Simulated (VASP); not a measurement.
The system is W2C.

```
CELL_PARAMETERS angstrom
3.03996 0.00000 0.00000
-1.51998 2.63269 0.00000
0.00000 0.00000 4.83184
ATOMIC_POSITIONS crystal
W 0.33333 0.66667 0.25289
W 0.66667 0.33333 0.74711
C 0.00000 0.00000 0.00000
```

The cell isn't the ideal one: Ta -> W on all its sites, in the parent's cell.

```yaml
Program: VASP 6.6.1
Task: relaxation of cell and atoms
Functional: PBE
Potentials_or_basis: VASP PAW PBE potentials, release 64 (W_sv, C)
Cutoff: 600 eV
k_mesh: 15 × 15 × 10
Occupations: gaussian, width 0.1 eV
Spin: no spin polarisation
```

At the start: pressure -5.3 GPa; volume 12.89 Å³/atom.

**Question.** Where does the relaxation end?

**Answer.** Over 10 steps the energy falls by 14.7 meV/atom and the volume is 12.68 Å³/atom (-1.6 %); space group P-3m1 (No. 164, to 0.05 Å).

The path:
```tsv
step	energy change (eV)	largest force (eV/Å)	pressure (GPa)	volume (Å³)
1	0.0000	0.1796	-5.29	38.67
2	0.0419	0.2889	16.91	36.32
3	-0.0284	0.2474	2.62	37.73
4	-0.0379	0.4084	-0.71	38.04
5	-0.0425	0.1683	0.39	37.93
6	-0.0440	0.0401	-0.45	38.09
7	-0.0440	0.0268	-0.55	38.10
8	-0.0436	0.0894	1.09	37.94
9	-0.0441	0.0118	-0.01	38.05
10	-0.0442	0.0018	0.01	38.04
```

Final structure:
```xyz
3
Lattice="3.0639 0.0000 0.0000 -1.5320 2.6534 0.0000 0.0000 0.0000 4.6792" Properties=species:S:1:pos:R:3 pbc="T T T"
W     0.0000    1.7690    1.1873
W     1.5320    0.8845    3.4919
C    -1.5320    2.6535    0.0000
```

Cost: the PBE cell relaxation behind this (3 atoms in its input) took 11 min of wall time on one MPI rank of Intel Xeon 6975P-C (Granite Rapids). The command was `mpirun -np 1 vasp_std > vasp.out`. The host was shared with other jobs.
